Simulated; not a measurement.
All-electron card of ZrPt₃

```xyz
4
Lattice="3.9900 0.0000 0.0000 0.0000 3.9900 0.0000 0.0000 0.0000 3.9900" Properties=species:S:1:pos:R:3 pbc="T T T"
Zr    0.0000    0.0000    0.0000
Pt    0.0000    1.9950    1.9950
Pt    1.9950    0.0000    1.9950
Pt    1.9950    1.9950    0.0000
```

Atoms are numbered in the order listed.

The geometry is COD entry 1522858, unchecked; take it as a test cell.

No spin–orbit coupling, which matters for the heavy atoms here.

Methods: DFT, LDA, all-electron LAPW, scalar-relativistic; DFT, LDA, PAW with the program's default frozen-core files, scalar-relativistic.

For LAPW: a Γ-centred 9×9×9 k mesh, Fermi–Dirac smearing of 0.08 eV, basis error target 1 meV/atom, no spin polarisation. PAW takes a cutoff of 420 eV at this cell (files made with PBE, cores remade for this functional). The runs share mesh, smearing and spin set-up. Values come from LAPW unless marked.

| Quantity | Value |
| --- | --- |
| Löwdin charges (with 0.51 e of the cell spilling out of the atomic basis, so their sizes and signs hang on that basis) | Zr1 0.07, Pt2 0.15 e |
| Bader charges (from the PAW run) | Zr1 +1.80, Pt2 -0.60 e |
| Volume per atom | 15.88 Å³ |

Q: Predict this quantity. Pressure at this cell.

A: -3.55 GPa.

Q: Give the computed value. Band gap.

A: none: bands cross the Fermi level, a metal.

Q: Density of states at the Fermi level (0.2 eV bin): what does the calculation give?

A: 0.25 states/eV per cell.

Cost: of two timed runs behind this (inputs of 4 atoms), the shorter needed 29 s of wall time and the longer 3.9 min, on one thread of Arm Neoverse V1. Launch command: `dft run input.yaml --threads 1 --pin off --max-ram 4096MiB --backend cpu --events-out ev --progress --plain --runs-dir out`. The hosts were shared, and the program was a development build.
